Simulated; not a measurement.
**Calculated quadrupolar parameters for LaH3O3**

The cell is a computed structure from the Materials Project (it need not be an observed phase), taken as it stands.

```
CELL_PARAMETERS angstrom
6.61684 0.00000 0.00000
0.00000 3.83223 0.00000
-3.26487 0.00000 5.81018
ATOMIC_POSITIONS crystal
La 0.16359 0.75000 0.83001
La 0.83641 0.25000 0.16999
H 0.63547 0.75000 0.35135
H 0.63991 0.75000 0.80145
H 0.21605 0.75000 0.35611
H 0.36453 0.25000 0.64865
H 0.36009 0.25000 0.19855
H 0.78395 0.25000 0.64389
O 0.58583 0.75000 0.18748
O 0.80673 0.75000 0.90153
O 0.10520 0.75000 0.41272
O 0.41417 0.25000 0.81252
O 0.19327 0.25000 0.09847
O 0.89480 0.25000 0.58728
```

Atoms are numbered from 1 in the order listed; like atoms form one site, named after its first atom.

Computed with an electronic-structure code: DFT, r2SCAN, plane waves and PAW, scalar-relativistic, 500 eV cutoff, Γ-centred 4×6×4 k-points, Fermi–Dirac smearing 0.02 eV.

C_Q = eQV_zz/h, which is 24.18 MHz for Q = 1 b and V_zz = 10²¹ V/m²; η = (V_xx − V_yy)/V_zz. Directions are in the Cartesian axes of the cell vectors above, for the atom listed; none is given where the gradient is under 0.02 or η is above 0.95.

| site | first atom | first shell | V_zz (10²¹ V/m²) | η | direction of V_zz (x, y, z) |
| --- | --- | --- | --- | --- | --- |
| La | 1 | 9 O at 2.56–2.64 Å | -10.41 | 0.12 | 0.00 1.00 0.00 |
| H3 | 3 | 1 O at 0.97 Å | 4.20 | 0.01 | -0.22 0.00 0.97 |
| H4 | 4 | 1 O at 0.97 Å | 4.28 | 0.01 | 0.79 0.00 0.61 |
| H5 | 5 | 1 O at 0.98 Å | 4.15 | 0.01 | 0.94 0.00 -0.33 |
| O9 | 9 | 1 H at 0.97 Å; also 3 La at 2.57–2.64 Å | 13.15 | 0.03 | -0.24 0.00 0.97 |
| O10 | 10 | 1 H at 0.97 Å; also 3 La at 2.56–2.63 Å | 12.88 | 0.03 | 0.78 0.00 0.62 |
| O11 | 11 | 1 H at 0.98 Å; also 3 La at 2.58–2.61 Å | 13.13 | 0.04 | 0.95 0.00 -0.31 |

At H3, H4 and H5 V_zz points along its bond to O (within 1°) in each case. At O9, O10 and O11 V_zz points along its bond to H (within 2°) in each case.

The largest force is 0.5 eV/Å, so the atoms aren't at the calculated equilibrium and relaxing them would move these values. Without spin–orbit coupling (the program notes it for La) the gradients can shift by some per cent, and by up to a factor of two, as the program warns.

Time and hardware: the run behind this (14 atoms in its input) took 63 s on one thread of Arm Neoverse V1. Launch command: `dft run input.yaml --threads 1 --pin off --max-ram 2560MiB --backend cpu --events-out ev --progress --plain --runs-dir out`. The host was shared, so the time is rough. The program was a development build.
